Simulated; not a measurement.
**Zone-centre phonons of AlGaN$_{2}$ at 3 GPa: input and output**

Computed with an electronic-structure code, DFT PBE, scalar-relativistic, plane waves, PAW.

Launched with:
```bash
dft run input.yaml --threads 1 --pin off --max-ram 3072MiB --backend cpu --events-out ev --progress --plain --runs-dir out
```

Input (bare energies are in eV):
```yaml
crystal:
  lattice:
    - [3.1558758233, 0.0, 0.0]
    - [-1.5779379116, 2.7330686341, 0.0]
    - [0.0, 0.0, 5.114754815]
  atoms:
    - { symbol: Al, position: [0.0, 0.0, 0.999401082] }
    - { symbol: Ga, position: [0.6666666667, 0.3333333333, 0.4972013491] }
    - { symbol: "N", position: [0.6666666667, 0.3333333333, 0.1116368203] }
    - { symbol: "N", position: [0.0, 0.0, 0.6281607585] }
basis:
  ecutwfc: 420
kpoints:
  mp_grid: { grid: [12, 12, 6] }
hamiltonian:
  xc: pbe
scf:
  occupations: { method: fixed }
output:
  eigenvalues: true
phonons:
  method: dfpt
  dielectric: true
  rigid_motions: translations
  eigenvectors: true
```

Results section of the output:
```
--- Phonons (Γ-DFPT): 8 representative perturbations + reference, on 242 of 864 k-points (Σ response iterations 25) ---
  k mesh reduced under 2 symmetry operations, with k and −k counted as one. Each operation leaves every solved perturbation unchanged. A smaller set is not considered because the run solves the response ...
  ASR residual: 1.955e-3 → 0.000e0 eV/Å²; symmetrization residual: 2.269e-4 eV/Å²
  ASR residual per site (eV/Å²): 1.96e-3 3.45e-5 8.66e-5 6.85e-4
  Γ frequencies (cm⁻¹): 0.00 0.00 0.00 181.36 181.36 412.38 559.26 559.26 587.26 632.05 632.05 697.66
  ε∞ (high-frequency dielectric tensor):
        5.077575    -0.000000     0.000000
        0.000000     5.077575     0.000000
        0.000000     0.000000     5.248348
  ε⁰ (static dielectric tensor: ions relaxed, cell fixed):
        9.116536    -0.000000     0.000000
       -0.000000     9.116536    -0.000000
        0.000000    -0.000000    10.279945
  ε⁰ − ε∞ (ionic part):
        4.038961    -0.000000     0.000000
       -0.000000     4.038961    -0.000000
        0.000000    -0.000000     5.031597
  softest optical mode at Γ: 181.36 cm⁻¹; the repairs (sum rule, projections) moved no ω² at Γ by more than (8.52 cm⁻¹)²
  Born effective charges Z* (e; rows j = field, columns β = displacement):
    site 0:
         2.51009   -0.00000    0.00000
         0.00000    2.51009    0.00000
         0.00000    0.00000    2.83583
    site 1:
         2.63019    0.00000    0.00000
         0.00000    2.63019    0.00000
         0.00000    0.00000    2.59590
    site 2:
        -2.47803    0.00000   -0.00000
        -0.00000   -2.47803   -0.00000
        -0.00000   -0.00000   -2.72583
    site 3:
        -2.66226   -0.00000   -0.00000
        -0.00000   -2.66226   -0.00000
        -0.00000   -0.00000   -2.70591
  Z* charge neutrality: 2.631e-3 e pre-enforcement
  solved inside a basis spanned on kpoints, on 12×12×6 k-points, its susceptibility summed on 16×16×10: ε∞ is read to err by 1.5e-2, Z* by 1.5e-2 e (field_mesh: kpoints solves on kpoints); Z* is corrected for ...
  optical modes at Γ without the LO–TO term, one row a degenerate level:
      ω (cm⁻¹) modes IR ((D/Å)²/amu)
        181.36      2             0.0460
        412.38      1             2.8071
        559.26      2            26.3536
        587.26      1            29.2332
        632.05      2            32.5294
        697.66      1             1.3638
  optical modes at Γ + LO–TO along q̂ = [1.0000, 0.0000, 0.0000]:
      ω (cm⁻¹) modes IR ((D/Å)²/amu)
        181.36      1             0.0230
        181.69      1             0.0066
        412.38      1             2.8071
        559.26      1            13.1768
        587.26      1            29.2332
        587.62      1             0.6130
        632.05      1            16.2647
        697.66      1             1.3638
        804.61      1            28.8449
  optical modes at Γ + LO–TO along q̂ = [0.0000, 1.0000, 0.0000]:
      ω (cm⁻¹) modes IR ((D/Å)²/amu)
        181.36      1             0.0230
        181.69      1             0.0066
        412.38      1             2.8071
        559.26      1            13.1768
        587.26      1            29.2332
        587.62      1             0.6130
        632.05      1            16.2647
        697.66      1             1.3638
        804.61      1            28.8449
  optical modes at Γ + LO–TO along q̂ = [0.0000, 0.0000, 1.0000]:
      ω (cm⁻¹) modes IR ((D/Å)²/amu)
        181.36      2             0.0460
        423.95      1             0.3795
        559.26      2            26.3536
        632.05      2            32.5294
        689.73      1             0.9054
        808.64      1            32.1192
```

The run took 5.5 min on 1 thread of Intel(R) Xeon(R) Platinum 8259CL CPU @ 2.50GHz (Skylake/Cascade Lake), on a shared host, peak memory 1.5 GiB.